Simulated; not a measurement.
Clean, relaxed (100) surface of Ag, space group Fm-3m (No. 225) (top face towards +c; atoms held fixed, by place in the list: 1, 2, 3, 4, 5, 6, 7, 8):

```yaml
crystal:
  lattice:
    - [5.76066, 0.00000, 0.00000]
    - [0.00000, 5.76066, 0.00000]
    - [0.00000, 0.00000, 23.11011]
  atoms:
    - { symbol: Ag, position: [0.25000, 0.25000, 0.36780] }
    - { symbol: Ag, position: [0.25000, 0.75000, 0.36780] }
    - { symbol: Ag, position: [0.75000, 0.25000, 0.36780] }
    - { symbol: Ag, position: [0.75000, 0.75000, 0.36780] }
    - { symbol: Ag, position: [0.50000, 0.50000, 0.45593] }
    - { symbol: Ag, position: [0.50000, 0.00000, 0.45593] }
    - { symbol: Ag, position: [0.00000, 0.50000, 0.45593] }
    - { symbol: Ag, position: [0.00000, 0.00000, 0.45593] }
    - { symbol: Ag, position: [0.75000, 0.75000, 0.54505] }
    - { symbol: Ag, position: [0.75000, 0.25000, 0.54505] }
    - { symbol: Ag, position: [0.25000, 0.75000, 0.54505] }
    - { symbol: Ag, position: [0.25000, 0.25000, 0.54505] }
    - { symbol: Ag, position: [0.00000, 0.00000, 0.63334] }
    - { symbol: Ag, position: [0.00000, 0.50000, 0.63334] }
    - { symbol: Ag, position: [0.50000, 0.00000, 0.63334] }
    - { symbol: Ag, position: [0.50000, 0.50000, 0.63334] }
```

Theory: DFT PBE+D3(BJ), scalar-relativistic, plane waves, PAW. Cutoff 420 eV; k points 5×5×1 on the computed 16-atom cell (Γ-centred); Gaussian smearing, width 0.10 eV; no spin polarisation. A dipole correction removes the field between periodic images along c.

SiF4 is put at the bridge (Ag-Ag) at (0.00, 0.25) site, one adsorbate per 33.2 Å², and relaxed. E_ads counts from the clean slab and the free adsorbate (spin-polarised where it has unpaired electrons); negative means bound. Heights count from the highest slab atom after relaxation. Bonded neighbours lie within 1.25 times the sum of covalent radii (1.35 for H) and, on that scale, within 12 % of the closest. With the adsorbate the cell is lengthened along c to keep the vacuum.

**Question.** How strongly does it bind, and where does its anchoring atom end?

**Answer.** -0.31 eV; at (0.84, 0.06), 0 bonded neighbours.

**Question.** How high does its anchoring atom sit over the highest slab atom, and what is the shortest contact with the surface?

**Answer.** 3.12 Å; F–Ag 3.24 Å.

**Question.** The clean face has a work function of 4.17 eV. How does the adsorbate change it?

**Answer.** By 0.00 eV.

**Question.** Does the adsorbate stay in one piece?

**Answer.** Yes.

Each end is the local minimum or symmetric point that its start leads to. The slab is only 6.1 Å thick, so the energies aren't converged with thickness.

Spin polarisation was left out, and a magnetic state may lie lower.

Wall time of the runs, where recorded: PBE+D3(BJ) cell relaxation, 3.1 s on 4 threads; PBE+D3(BJ) relaxation (4 runs, 5 to 21 atoms), 36 s to 34 min each on 1 to 4 threads. They ran on various Arm Neoverse and Intel Xeon processors (where recorded). Launch command of the longest: `dft run input.yaml --threads 4 --pin off --max-ram 10240MiB --backend cpu --events-out ev --progress --plain --runs-dir out`. Each time covers all that its run computed. Some hosts were shared with other jobs. The program was a development build.
